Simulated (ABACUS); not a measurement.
# EuSe (Fm-3m) in ABACUS: single point with PBE

Aim: the single point of EuSe with PBE.

All numbers are computed with ABACUS 3.10.1; they aren't measurements. Logs are shortened: lines on timing, memory, paths and dates and some standing lists are left out, and cuts for length are marked.

## 1. The structure

The structure is cubic, space group Fm-3m (No. 225). Conventional cell: a = 6.191 Å, b = 6.191 Å, c = 6.191 Å, α = 90.00°, β = 90.00°, γ = 90.00°. Eu (site symmetry m-3m) has 6 Se at 3.10 Å as nearest neighbours. Se (site symmetry m-3m) is surrounded by 6 Eu at 3.10 Å.

## 2. Single point, PBE, collinear spin, ferromagnetic start

Input file INPUT:

```
INPUT_PARAMETERS
suffix              EuSe
calculation         scf
basis_type          lcao
pseudo_dir          ./
orbital_dir         ./
symmetry            1
dft_functional      pbe
ecutwfc             100
pseudo_rcut         10
nspin               2
nbands              18
ks_solver           genelpa
smearing_method     fd
smearing_sigma      0.00367493
scf_thr             1e-07
scf_nmax            100
mixing_type         broyden
mixing_beta         0.4
cal_force           1
cal_stress          1
out_mul             1
```

Input file STRU:

```
ATOMIC_SPECIES
Eu 151.9640 Eu.upf
Se 78.9710 Se.upf

NUMERICAL_ORBITAL
Eu_confined-atom_8au_2s1p1d.orb
Se_confined-atom_7au_1s1p1d.orb

LATTICE_CONSTANT
1.8897261246

LATTICE_VECTORS
0.0000000000 3.0955000000 3.0955000000
3.0955000000 0.0000000000 3.0955000000
3.0955000000 3.0955000000 0.0000000000

ATOMIC_POSITIONS
Direct

Eu
0.0
1
0.0000000000 0.0000000000 0.0000000000 1 1 1 mag 0

Se
0.0
1
0.5000000000 0.5000000000 0.5000000000 1 1 1 mag 0
```

Input file KPT:

```
K_POINTS
0
Gamma
8 8 8 0 0 0
```

Potentials or basis: PseudoDojo NC SR 0.4.1 PBE standard, lanthanides 3+ (f in core), SZ LCAO (the cutoffs set its grid).

Command:

```bash
OMP_NUM_THREADS=1 mpirun -np 4 abacus > log
```

running log:

```text
ABACUS v3.10.1

               Atomic-orbital Based Ab-initio Computation at UStc

 ------------------------------------------------------------------------------------

 READING GENERAL INFORMATION
                           global_out_dir = OUT.EuSe/
                           global_in_card = INPUT
                               pseudo_dir = ./
[... 8 lines left out ...]

 READING ATOM TYPE 1
                               atom label = Eu
                      L=0, number of zeta = 2
                      L=1, number of zeta = 1
                      L=2, number of zeta = 1
             number of atom for this type = 1
               magnetization of element 1 = 0

 READING ATOM TYPE 2
                               atom label = Se
                      L=0, number of zeta = 1
                      L=1, number of zeta = 1
                      L=2, number of zeta = 1
             number of atom for this type = 1
               magnetization of element 2 = 0
          Autoset magnetism for this atom = 1
          Autoset magnetism for this atom = 1

                        TOTAL ATOM NUMBER = 2
DIRECT COORDINATES
    atom                   x                   y                   z     mag                  vx                  vy                  vz
taud_Eu1            0.0000000000        0.0000000000        0.0000000000  1.0000        0.0000000000        0.0000000000        0.0000000000
taud_Se1            0.5000000000        0.5000000000        0.5000000000  1.0000        0.0000000000        0.0000000000        0.0000000000

                          Volume (Bohr^3) = 400.331
                             Volume (A^3) = 59.3228

 Lattice vectors: (Cartesian coordinate: in unit of a_0)
                   +0             +3.0955             +3.0955
              +3.0955                  +0             +3.0955
              +3.0955             +3.0955                  +0
 Reciprocal vectors: (Cartesian coordinate: in unit of 2 pi/a_0)
            -0.161525           +0.161525           +0.161525
            +0.161525           -0.161525           +0.161525
            +0.161525           +0.161525           -0.161525
 The esolver type has been set to : ksdft_lcao

                PAO radial cut off (Bohr) = 10

 Read in pseudopotential file is Eu.upf
                     pseudopotential type = NC
          exchange-correlation functional = PBE
                 nonlocal core correction = 1
                        valence electrons = 11
                                     lmax = 3
                           number of zeta = 4
                     number of projectors = 7
                           L of projector = 0
                           L of projector = 0
                           L of projector = 1
                           L of projector = 1
                           L of projector = 2
                           L of projector = 2
                           L of projector = 3
                PAO radial cut off (Bohr) = 10

 Read in pseudopotential file is Se.upf
                     pseudopotential type = NC
          exchange-correlation functional = PBE
                 nonlocal core correction = 1
                        valence electrons = 16
                                     lmax = 2
                           number of zeta = 3
[... 5 lines left out ...]
                           L of projector = 2
                           L of projector = 2
     initial pseudo atomic orbital number = 19
 The readin total magnetization is 2

 SETUP THE ELECTRONS NUMBER
            electron number of element Eu = 11
      total electron number of element Eu = 11
            electron number of element Se = 16
      total electron number of element Se = 16
            AUTOSET number of electrons:  = 27
                           occupied bands = 14
                                   NLOCAL = 19
                                   NBANDS = 18
                                   NBANDS = 18
                                   NLOCAL = 19

%%%%%%%%%%%%%%%%%%%%%%%%%%%%%%%%%%%%%%%%%%%%%%%%%%%%%%%%%%%%%%%%%%%%%%%%%%%%%%%%%%%%%%%%%%%%%%%%%%%%%%%%%%
 Warning: the number of valence electrons in pseudopotential > 9 for Eu: [Xe] 4f7 6s2
 Warning: the number of valence electrons in pseudopotential > 6 for Se: [Ar] 3d10 4s2 4p4
 Pseudopotentials with additional electrons can yield (more) accurate outcomes, but may be less efficient.
 If you're confident that your chosen pseudopotential is appropriate, you can safely ignore this warning.
%%%%%%%%%%%%%%%%%%%%%%%%%%%%%%%%%%%%%%%%%%%%%%%%%%%%%%%%%%%%%%%%%%%%%%%%%%%%%%%%%%%%%%%%%%%%%%%%%%%%%%%%%%

 SETUP THE PLANE WAVE BASIS
 energy cutoff for charge/potential (unit:Ry) = 400
            fft grid for charge/potential = [ 54, 54, 54 ]
                        fft grid division = [ 2, 2, 2 ]
        big fft grid for charge/potential = [ 27, 27, 27 ]
[... 68 lines left out ...]
                             BRAVAIS TYPE = 2
                     BRAVAIS LATTICE NAME = 02. Cubic I (body-centered)
                                    ibrav = 2
                       right hand lattice = 1
                        ROTATION MATRICES = 48
                               nkstot_ibz = 29
K-POINTS REDUCTION ACCORDING TO SYMMETRY
     IBZ    DIRECT_X    DIRECT_Y    DIRECT_Z  WEIGHT  ibz2bz
       1  0.00000000  0.00000000  0.00000000  0.0020       0
       2  0.12500000  0.12500000  0.12500000  0.0156       1
       3  0.25000000  0.25000000  0.25000000  0.0156       2
       4  0.37500000  0.37500000  0.37500000  0.0156       3
       5  0.50000000  0.50000000  0.50000000  0.0078       4
       6  0.12500000  0.12500000  0.00000000  0.0117       9
[... 21 lines left out ...]
      28 -0.12500000  0.50000000  0.37500000  0.0234     101
      29  0.50000000  0.25000000 -0.25000000  0.0117     166

                               nkstot now = 29
[... K-POINTS DIRECT COORDINATES: 29 rows ...]

           k-point number in this process = 29
       minimum distributed K point number = 29
[... stars of the k points ...]
                             nks(nspin=2) = 58
                          nkstot(nspin=2) = 58

[... K-POINTS CARTESIAN COORDINATES: 58 rows ...]

[... K-POINTS DIRECT COORDINATES: 58 rows ...]

 SETUP PLANE WAVES FOR WAVE FUNCTIONS
     energy cutoff for wavefunc (unit:Ry) = 100
              fft grid for wave functions = [ 54, 54, 54 ]
                    number of plane waves = 8363
                         number of sticks = 547

 PARALLEL PW FOR WAVE FUNCTIONS
     PROC   COLUMNS(POT)             PW
        1            136           2090
        2            137           2091
        3            137           2091
        4            137           2091
 --------------- sum -------------------
        4            547           8363

 SET NONLOCAL PSEUDOPOTENTIAL PROJECTORS
 SET NONLOCAL PSEUDOPOTENTIAL PROJECTORS
 max number of nonlocal projetors among all species is 7

 -------------------------------------------
 SELF-CONSISTENT
 -------------------------------------------

 SETUP SEARCHING RADIUS FOR PROGRAM TO SEARCH ADJACENT ATOMS
                  longest orb rcut (Bohr) = 8
   longest nonlocal projector rcut (Bohr) = 2.42
                     search radius (Bohr) = 20.8
              searching radius is (Bohr)) = 20.8
         searching radius unit is (Bohr)) = 1.89
                         PeriodicBoundary = 1
                        Radius(unit:lat0) = 11
                                   glayer = [ 5, 5, 5 ]
                             glayer_minus = [ 4, 4, 4 ]

Find the coordinate range of the input atom(unit:lat0).
                                  min_tau = [ -24.8, -24.8, -24.8 ]
                                  max_tau = [ 27.9, 27.9, 27.9 ]
                                BoxNumber = [ 9, 9, 9 ]

 SETUP EXTENDED REAL SPACE GRID FOR GRID INTEGRATION
                          real space grid = [ 54, 54, 54 ]
                 big cell numbers in grid = [ 27, 27, 27 ]
             meshcell numbers in big cell = [ 2, 2, 2 ]
                        extended fft grid = [ 32, 32, 32 ]
                dimension of extened grid = [ 92, 92, 92 ]
                            UnitCellTotal = 125
              Atom number in sub-FFT-grid = 2
    Local orbitals number in sub-FFT-grid = 19
                                ParaV.nnr = 4650
                                 init_chg = atomic

 LCAO ALGORITHM --------------- ION=   1  ELEC=   1--------------------------------
          total magnetism (Bohr mag/cell) = 0.299975
       absolute magnetism (Bohr mag/cell) = 0.299975
                        nelec for spin up = 13.65
                      nelec for spin down = 13.35
[... 181 lines left out ...]
 Density error is 7.01849518892e-08
----------------------------------------------------------
     Energy           Rydberg                 eV
----------------------------------------------------------
 E_KohnSham     -324.3679343387      -4413.2521554966
 E_KS(sigma->0) -324.3674869869      -4413.2460689625
 E_Harris       -324.3679361913      -4413.2521807027
 E_band         -33.7009223936       -458.5245724090
 E_one_elec     -164.3585419856      -2236.2126859767
 E_Hartree      89.4237953836        1216.6731540034
 E_xc           -68.9018355162       -937.4575656798
 E_Ewald        -180.5304575168      -2456.2428847754
 E_entropy(-TS) -0.0008947037        -0.0121730680
 E_descf        0.0000000000         0.0000000000
 E_exx          0.0000000000         0.0000000000
 E_Fermi        0.8310615560         11.3071725500
----------------------------------------------------------

 charge density convergence is achieved
 final etot is -4413.2521555 eV
 EFERMI = 11.30717255 eV

 STATE ENERGY(eV) AND OCCUPATIONS    NSPIN == 2
SPIN UP :
 1/29 kpoint (Cartesian) = 0.0000 0.0000 0.0000 (1685 pws)
       1       -36.9141     0.00195312
       2       -36.9141     0.00195312
       3       -36.9019     0.00195312
       4       -36.9019     0.00195312
       5       -36.9019     0.00195312
       6       -32.9715     0.00195312
[... 98 lines left out ...]
       5       -36.9019      0.0117188
       6       -32.9703      0.0117188
[... 10 lines left out ...]
      17        11.6587    1.03634e-05
      18        11.9741    1.88898e-08

[... levels at 52 further k points ...]

-------------------------------------------------
 Total Magnetism (uB)
-------------------------------------------------
                        Eu1        -0.0000007630
                        Se1         0.0000000372
-------------------------------------------------

 correction force for each atom along direction 1 is 1.57379e-14
 correction force for each atom along direction 2 is 6.35128e-14
 correction force for each atom along direction 3 is 2.62450e-15
------------------------------------------------------------------------------------------
 TOTAL-FORCE (eV/Angstrom)
------------------------------------------------------------------------------------------
                       Eu1         0.0000000000         0.0000000000         0.0000000000
                       Se1         0.0000000000         0.0000000000         0.0000000000
------------------------------------------------------------------------------------------

----------------------------------------------------------------
 TOTAL-STRESS (KBAR)
----------------------------------------------------------------
      -100.1631633029         0.0000000000         0.0000000000
         0.0000000000      -100.1631633029         0.0000000000
        -0.0000000000        -0.0000000000      -100.1631633029
----------------------------------------------------------------
 TOTAL-PRESSURE: -100.163163 KBAR

 --------------------------------------------
 !FINAL_ETOT_IS -4413.2521554965696851 eV
 --------------------------------------------
```

Wall time 7.6 s (4 MPI ranks of Intel Xeon at 2.60GHz (Ice Lake), shared host); peak memory 0.44 GiB.

These settings aren't checked as converged: the numbers below hold their error.

What came out:

- Free energy: -4413.2522 eV
- Band gap on the k mesh: none (metal or under the smearing width)
- Net moment: 0.00 μB per cell
- Absolute moment: 0.00 μB per cell
- Mulliken charges: Eu +0.60; Se -0.60 e

Caveat: the atomic orbitals were generated for these runs and aren't a published set; Mulliken charges move with the basis; all typed moments are zero, and the program then starts from 1 μB on every atom; spin-orbit coupling is left out, which moves the levels of the heavy elements; the 4f electrons are frozen in the core as for a trivalent ion, so they carry no moment and show no levels, and Eu and Yb are often divalent; the basis of atomic orbitals isn't converged, which shifts pressures, moduli and gaps.
